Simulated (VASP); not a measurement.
# CrO2 (P4_2/mnm) in VASP: density of states with PBE

Aim: the density of states of CrO2 with PBE.

All numbers are computed with VASP 6.6.1; they aren't measurements. Logs are shortened: lines on timing, memory, paths and dates and some standing lists are left out, and cuts for length are marked.

## 1. Starting point

Symmetry: P4_2/mnm, No. 136, tetragonal system. Conventional cell: a = 4.489 Å, b = 4.489 Å, c = 2.962 Å, α = 90.00°, β = 90.00°, γ = 90.00°. Cr (site symmetry mmm) is surrounded by 6 O at 1.91 to 1.95 Å. O (site symmetry m2m) is surrounded by 3 Cr at 1.91 to 1.95 Å.

## 2. Density of states, PBE

File POSCAR:

```
CrO2
1.0
    4.4886110000      0.0000000000      0.0000000000
    0.0000000000      4.4886110000      0.0000000000
    0.0000000000      0.0000000000      2.9616100000
Cr O
2 4
Direct
    0.0000000000      0.0000000000      0.0000000000
    0.5000000000      0.5000000000      0.5000000000
    0.3010000000      0.3010000000      0.0000000000
    0.1990000000      0.8010000000      0.5000000000
    0.6990000000      0.6990000000      0.0000000000
    0.8010000000      0.1990000000      0.5000000000
```

File INCAR.step1:

```
SYSTEM = CrO2
ALGO     = Fast           ! electronic algorithm
EDIFF    = 1E-6           ! SCF threshold, eV
ENCUT    = 520            ! plane-wave cutoff, eV
GGA      = PE             ! functional
ISIF     = 2              ! what is computed and relaxed
ISMEAR   = -1             ! smearing method
LASPH    = .True.         ! aspherical terms in the spheres
LCHARG   = .True.         ! write CHGCAR
LMAXMIX  = 4              ! l up to which the mixer works
LREAL    = .False.        ! projectors in reciprocal space
LWAVE    = .False.        ! write WAVECAR
NBANDS   = 33             ! bands
NELM     = 100            ! most SCF steps
PREC     = Accurate       ! precision mode
SIGMA    = 0.1            ! smearing width, eV
```

File KPOINTS.step1:

```
k-points
0
Gamma
  8 8 11
  0 0 0
```

File INCAR.step2:

```
SYSTEM = CrO2
ALGO     = Fast           ! electronic algorithm
EDIFF    = 1E-6           ! SCF threshold, eV
ENCUT    = 520            ! plane-wave cutoff, eV
GGA      = PE             ! functional
ICHARG   = 11             ! starting density
ISIF     = 2              ! what is computed and relaxed
ISMEAR   = -5             ! smearing method
LASPH    = .True.         ! aspherical terms in the spheres
LCHARG   = .False.        ! write CHGCAR
LMAXMIX  = 4              ! l up to which the mixer works
LORBIT   = 11             ! projections on sites
LREAL    = .False.        ! projectors in reciprocal space
LWAVE    = .False.        ! write WAVECAR
NEDOS    = 1001           ! points of the DOS
NELM     = 100            ! most SCF steps
PREC     = Accurate       ! precision mode
SIGMA    = 0.1            ! smearing width, eV
```

File KPOINTS.step2:

```
k-points
0
Gamma
  12 12 17
  0 0 0
```

Potentials or basis: VASP PAW PBE potentials, release 64 (Cr_pv, O).

Launch:

```sh
> cat potpaw_PBE.64/Cr_pv/POTCAR potpaw_PBE.64/O/POTCAR > POTCAR
> cp INCAR.step1 INCAR
> cp KPOINTS.step1 KPOINTS
> mpirun -np 1 vasp_std > vasp.out
> cp INCAR.step2 INCAR
> cp KPOINTS.step2 KPOINTS
> mpirun -np 1 vasp_std > vasp.out
```

OUTCAR:

```text
SYSTEM = CrO2
   EDIFF = 1E-6
   ENCUT = 520
   GGA = PE
   ICHARG = 11
   ISIF = 2
   ISMEAR = -5
   LASPH = .True.
   LORBIT = 11
   LREAL = .False.
   NELM = 100
   PREC = Accurate

 ion  position               nearest neighbor table
   1  0.000  0.000  0.000-   3 1.91   5 1.91   4 1.95   6 1.95   4 1.95   6 1.95
   2  0.500  0.500  0.500-   4 1.91   6 1.91   5 1.95   3 1.95   3 1.95   5 1.95
   3  0.301  0.301  0.000-   1 1.91   2 1.95   2 1.95
   4  0.199  0.801  0.500-   2 1.91   1 1.95   1 1.95
   5  0.699  0.699  0.000-   1 1.91   2 1.95   2 1.95
   6  0.801  0.199  0.500-   2 1.91   1 1.95   1 1.95

  LATTYP: Found a simple tetragonal cell.
 ALAT       =     4.4886110000
 C/A-ratio  =     0.6598054498

  Lattice vectors:

 A1 = (   4.4886110000,   0.0000000000,   0.0000000000)
 A2 = (   0.0000000000,   4.4886110000,   0.0000000000)
 A3 = (   0.0000000000,   0.0000000000,   2.9616100000)

Analysis of symmetry for initial positions (statically):
=====================================================================
 Subroutine PRICEL returns:
 Original cell was already a primitive cell.

 Routine SETGRP: Setting up the symmetry group for a
 simple tetragonal supercell.

 Subroutine GETGRP returns: Found 16 space group operations
 (whereof  8 operations were pure point group operations)
 out of a pool of 16 trial point group operations.

The static configuration has the point symmetry D_2h.
 The point group associated with its full space group is D_4h.

Analysis of symmetry for dynamics (positions and initial velocities):
=====================================================================
 Subroutine PRICEL returns:
 Original cell was already a primitive cell.

 Routine SETGRP: Setting up the symmetry group for a
 simple tetragonal supercell.

 Subroutine GETGRP returns: Found 16 space group operations
 (whereof  8 operations were pure point group operations)
 out of a pool of 16 trial point group operations.

The dynamic configuration has the point symmetry D_2h.
 The point group associated with its full space group is D_4h.

 Subroutine INISYM returns: Found 16 space group operations
 (whereof  8 operations are pure point group operations),
 and found     1 'primitive' translations

----------------------------------------------------------------------------------------

                                     Primitive cell

  volume of cell :      59.6694

  direct lattice vectors                    reciprocal lattice vectors
     4.488611000  0.000000000  0.000000000     0.222786069  0.000000000  0.000000000
     0.000000000  4.488611000  0.000000000     0.000000000  0.222786069  0.000000000
     0.000000000  0.000000000  2.961610000     0.000000000  0.000000000  0.337654181

  length of vectors
     4.488611000  4.488611000  2.961610000     0.222786069  0.222786069  0.337654181

  position of ions in fractional coordinates (direct lattice)
     0.000000000  0.000000000  0.000000000
     0.500000000  0.500000000  0.500000000
     0.301000000  0.301000000  0.000000000
     0.199000000  0.801000000  0.500000000
     0.699000000  0.699000000  0.000000000
     0.801000000  0.199000000  0.500000000

  ion indices of the primitive-cell ions
   primitive index   ion index
                 1           1
                 2           2
                 3           3
                 4           4
                 5           5
                 6           6

----------------------------------------------------------------------------------------

 KPOINTS: k-points

Automatic generation of k-mesh.
 Grid dimensions read from file:
 generate k-points for:   12   12   17

 Generating k-lattice:

  Cartesian coordinates                     Fractional coordinates (reciprocal lattice)
     0.018565506  0.000000000  0.000000000     0.083333333  0.000000000  0.000000000
     0.000000000  0.018565506  0.000000000     0.000000000  0.083333333  0.000000000
     0.000000000  0.000000000  0.019862011     0.000000000  0.000000000  0.058823529

  Length of vectors
     0.018565506  0.018565506  0.019862011

  Shift w.r.t. Gamma in fractional coordinates (k-lattice)
     0.000000000  0.000000000  0.000000000

 TETIRR: Found   3678 inequivalent tetrahedra from    14688

 Subroutine IBZKPT returns following result:
 ===========================================

 Found    252 irreducible k-points:

 Following reciprocal coordinates:
            Coordinates               Weight
  0.000000  0.000000  0.000000      1.000000
  0.083333  0.000000  0.000000      4.000000
  0.166667  0.000000  0.000000      4.000000
  0.250000  0.000000  0.000000      4.000000
  0.333333  0.000000  0.000000      4.000000
  0.416667  0.000000  0.000000      4.000000
[... 16 lines left out ...]
  0.333333  0.333333  0.000000      4.000000
  0.416667  0.333333  0.000000      8.000000
 [... further k-points ...]
   k-points           NKPTS =    252   k-points in BZ     NKDIM =    252   number of bands    NBANDS=     28
   number of dos      NEDOS =   1001   number of ions     NIONS =      6
   total plane-waves  NPLWV =  31104
   dimension x,y,z NGX =    36 NGY =   36 NGZ =   24
   dimension x,y,z NGXF=    72 NGYF=   72 NGZF=   48
   ions per type =               2   4
   NGX,Y,Z   is equivalent  to a cutoff of  13.33, 13.33, 13.47 a.u.
   NGXF,Y,Z  is equivalent  to a cutoff of  26.67, 26.67, 26.94 a.u.
 SYSTEM =  CrO2
   PREC   = accura    normal or accurate (medium, high low for compatibility)
   ISTART =      0    job   : 0-new  1-cont  2-samecut
   ICHARG =     11    charge: 1-file 2-atom 10-const
   ISPIN  =      1    spin polarized calculation?
   LNONCOLLINEAR =      F non collinear calculations
   LSORBIT =      F    spin-orbit coupling
   LASPH  =      T    aspherical Exc in radial PAW
   ENCUT  =  520.0 eV  38.22 Ry    6.18 a.u.   8.35  8.35  5.51*2*pi/ulx,y,z
   NELM   =    100;   NELMIN=  2; NELMDL=  0     # of ELM steps
   EDIFF  = 0.1E-05   stopping-criterion for ELM
   LREAL  =      F    real-space projection
   EDIFFG = 0.1E-04   stopping-criterion for IOM
   NSW    =      0    number of steps for IOM
   IBRION =     -1    ionic relax: 0-MD 1-quasi-New 2-CG
   NFREE  =      0    steps in history (QN), initial steepest desc. (CG)
   ISIF   =      2    stress and relaxation
   ISYM   =      2    0-nonsym 1-usesym 2-fastsym
   POTIM  = 0.5000    time-step for ionic-motion
   TEBEG  =    0.0;   TEEND  =   0.0 temperature during run
   PSTRESS=    0.0 pullay stress
   NELECT =      48.0000    total number of electrons
   NUPDOWN=      -1.0000    fix difference up-down
   EMIN   =  10.00;   EMAX   =-10.00  energy-range for DOS
   EFERMI =   0.00;   METHOD = LEGACY
   ISMEAR =    -5;   SIGMA  =   0.10  broadening in eV -4-tet -1-fermi 0-gaus
   EFERMI_NEDOS =   21; number of points for ismear=-14 and -15
   IALGO  =     68    algorithm
   IMIX   =      4    mixing-type and parameters
     AMIX     =   0.40;   BMIX     =  1.00
     AMIX_MAG =   1.60;   BMIX_MAG =  1.00
  volume/ion in A,a.u.               =       9.94        67.11
  Fermi-wavevector in a.u.,A,eV,Ry     =   1.522549  2.877201 31.540424  2.318156
  Thomas-Fermi vector in A             =   2.631113
   LORBIT       =     11    0 simple, 1 ext, 2 COOP (PROOUT), +10 PAW based schemes
   GGA     = PE    functional components
   LHFCALC =     F    Hartree Fock is set to
   AEXX    =    0.0000 exact exchange contribution
   IVDW    =     0    specifies the selected vdW correction
   LEPSILON=     F    determine dielectric tensor
   LRPA    =     F    only Hartree local field effects (RPA)
 non-spin polarized calculation
 RMM-DIIS sequential band-by-band and
 Fermi weights with tetrahedron method with Bloechl corrections
  energy-cutoff  :      520.00
  volume of cell :       59.67
 maximum number of plane-waves:      1635
 NGX is ok and might be reduce to    36

 number of electron      48.0000006 magnetization

 Free energy of the ion-electron system (eV)
  ---------------------------------------------------
  ext. energy  EPLUGINS =         0.00000000
  ---------------------------------------------------
  free energy    TOTEN  =       -48.93843504 eV

  energy without entropy =      -48.93843504  energy(sigma->0) =      -48.93843504

 E-fermi :   5.3584     XC(G=0): -11.6906

 val. band max:        5.3795311462   @ k =   0.5000   0.3333   0.2941
 cond. band min:       5.3195583270   @ k =   0.5000   0.2500   0.0000
 fundamental gap:     -0.0599728193
 Fermi energy:         5.3583714379

 k-point     1 :       0.0000    0.0000    0.0000
  band No.  band energies     occupation
      1     -38.7738      2.00000
      2     -38.7738      2.00000
      3     -38.7629      2.00000
      4     -38.7506      2.00000
      5     -38.7034      2.00000
      6     -38.7034      2.00000
[... 20 lines left out ...]
     27       4.9870      2.00000
     28       6.8030      0.00000

 k-point     2 :       0.0833    0.0000    0.0000
  band No.  band energies     occupation
      1     -38.7734      2.00000
      2     -38.7734      2.00000
      3     -38.7627      2.00000
      4     -38.7508      2.00000
      5     -38.7039      2.00000
      6     -38.7039      2.00000
[... 674 lines left out ...]
 k-point    24 :       0.4167    0.3333    0.0000
  band No.  band energies     occupation
      1     -38.7755      2.00000
      2     -38.7721      2.00000
      3     -38.7575      2.00000
      4     -38.7559      2.00000
      5     -38.7061      2.00000
      6     -38.7027      2.00000
[... 20 lines left out ...]
     27       6.3503      0.00000
     28       6.5437      0.00000

 [... further k-points ...]

------------------------ aborting loop because EDIFF is reached ----------------------------------------

  FORCE on cell =-STRESS in cart. coord.  units (eV):
  Direction    XX          YY          ZZ          XY          YZ          ZX
  --------------------------------------------------------------------------------------
  -------------------------------------------------------------------------------------
  Total       -3.9175404     -3.9175404    -10.7127927     -0.0000000      0.0000000      0.0000000
  in kB     -105.1894690   -105.1894690   -287.6480788     -0.0000000      0.0000000      0.0000000
  external PRESSURE =    -166.0090056 kB  Pullay stress =       0.0000000 kB

 VOLUME and BASIS-vectors are now :
 -----------------------------------------------------------------------------
  energy-cutoff  :      520.00
  volume of cell :       59.67
      direct lattice vectors                 reciprocal lattice vectors
     4.488611000  0.000000000  0.000000000     0.222786069  0.000000000  0.000000000
     0.000000000  4.488611000  0.000000000     0.000000000  0.222786069  0.000000000
     0.000000000  0.000000000  2.961610000     0.000000000  0.000000000  0.337654181

 POSITION                                       TOTAL-FORCE (eV/Angst)
 -----------------------------------------------------------------------------------
      0.00000      0.00000      0.00000        -0.000000      0.000000      0.000000
      2.24431      2.24431      1.48080        -0.000000      0.000000      0.000000
      1.35107      1.35107      0.00000        -0.155807     -0.155807      0.000000
      0.89323      3.59538      1.48080         0.155807     -0.155807      0.000000
      3.13754      3.13754      0.00000         0.155807      0.155807     -0.000000
      3.59538      0.89323      1.48080        -0.155807      0.155807     -0.000000
 -----------------------------------------------------------------------------------
    total drift:                                0.000000      0.000000      0.000000

  FREE ENERGIE OF THE ION-ELECTRON SYSTEM (eV)
  ---------------------------------------------------
  free  energy   TOTEN  =       -48.9384350386 eV

  energy  without entropy=      -48.9384350386  energy(sigma->0) =      -48.93843504

 total charge

# of ion       s       p       d       tot
------------------------------------------
    1        0.347   6.411   3.999  10.757
    2        0.347   6.411   3.999  10.757
    3        1.572   3.419   0.000   4.991
    4        1.572   3.419   0.000   4.991
    5        1.572   3.419   0.000   4.991
    6        1.572   3.419   0.000   4.991
--------------------------------------------------
tot          6.981  26.498   7.998  41.477
```

Wall time 3.9 min (1 thread of Intel Xeon 6975P-C (Granite Rapids), shared host); peak memory 0.42 GiB.

What came out:

```
Valence electrons inside the program's atomic spheres : Cr 10.76; O 4.99
```

States per cell in windows of 1 eV (zero at the Fermi level; states under -8 eV left out):
```
from (eV)  total  Cr1_d  Cr2_d  O3_p  O4_p  O5_p  O6_p
     -8.0   0.14   0.01   0.01  0.02  0.02  0.02  0.02
     -7.0   4.13   0.42   0.42  0.50  0.50  0.50  0.50
     -6.0   5.07   0.69   0.69  0.62  0.62  0.62  0.62
     -5.0   4.53   0.40   0.40  0.62  0.62  0.62  0.62
     -4.0   5.12   0.39   0.39  0.75  0.75  0.75  0.75
     -3.0   4.16   0.27   0.27  0.66  0.66  0.66  0.66
     -2.0   1.09   0.03   0.03  0.20  0.20  0.20  0.20
     -1.0   4.11   1.72   1.72  0.08  0.08  0.08  0.08
      0.0   6.36   2.51   2.51  0.22  0.22  0.22  0.22
      1.0   1.85   0.67   0.67  0.10  0.10  0.10  0.10
      2.0   0.00   0.00   0.00  0.00  0.00  0.00  0.00
      3.0   0.00   0.00   0.00  0.00  0.00  0.00  0.00
      4.0   0.00   0.00   0.00  0.00  0.00  0.00  0.00
```

Caveat: the run has no spin polarisation; semilocal functionals often make such compounds metallic where correlation or magnetic order opens a gap, which also shifts bond lengths; tetrahedron occupations give inexact forces and stress in metals. Spin polarisation is off, so any magnetic state and its effect on volume and gap are missing.
